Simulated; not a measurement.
The system is LaSi2Ni2.

```xyz
5
Lattice="-2.0515 2.0515 4.8490 2.0515 -2.0515 4.8490 2.0515 2.0515 -4.8490" Properties=species:S:1:pos:R:3 pbc="T T T"
La    0.0000    0.0000    0.0000
Ni    2.0515    0.0000    2.4245
Ni    0.0000    2.0515    2.4245
Si    0.0000    0.0000    6.0613
Si    0.0000    0.0000    3.6368
```

| Item | Value |
| --- | --- |
| Program | unnamed code |
| Task | single point |
| Functional | PBE |
| Potentials or basis | built-in PAW |
| Cutoff | 420 eV (not typed: the program's choice for these potentials) |
| k mesh | 9 × 9 × 9 |
| Occupations | fermi-dirac, width 0.05 eV |
| Spin | collinear spin, ferromagnetic start |
| Starting moments | [0.0, 1.0, 1.0, 0.0, 0.0] μB |

On this cell: pressure 0.2 GPa; largest force 0.831 eV/Å; net moment 0.00 μB per cell; band gap on the k mesh none (metal or under the smearing width).

The same run follows on a disturbed copy (atoms moved at random, drawn with an rms of 0.05 Å):

```xyz
5
Lattice="-2.0515 2.0515 4.8490 2.0515 -2.0515 4.8490 2.0515 2.0515 -4.8490" Properties=species:S:1:pos:R:3 pbc="T T T"
La    0.0366   -0.0143   -0.0541
Ni    2.0064   -0.0264    2.4626
Ni    0.0232    2.0603    2.4641
Si   -0.0274   -0.0431    6.0930
Si   -0.0068   -0.0001    3.6007
```

Question: What does the disturbed cell give?

Answer: The energy (extrapolated to zero smearing) moves by +2.2 meV/atom; pressure 0.8 GPa; largest force 0.680 eV/Å; net moment 0.00 μB per cell; band gap on the k mesh none (metal or under the smearing width).

Forces on the atoms (eV/Å):
```
La  -0.377 -0.025  0.527
Ni   0.247 -0.064 -0.393
Ni  -0.174 -0.069 -0.377
Si   0.384  0.192  0.528
Si  -0.079 -0.034 -0.284
```

Stress tensor (GPa, compression positive):
```
 1.03  0.05 -0.66
 0.05  0.96  0.16
-0.66  0.16  0.33
```

Caveats: the cell's inner coordinates are idealised or old, which leaves forces on the atoms; the starting moments weren't kept.

Cost: of two timed runs behind this (PBE single point; inputs of 5 atoms), the shorter took 32 s of wall time and the longer 4.2 min, on 2 threads of Arm Neoverse V1. Launch command: `dft run input.yaml --threads 2 --pin off --max-ram 5120MiB --backend cpu --events-out ev --progress --plain --runs-dir out`. The hosts were shared, and the program was a development build.
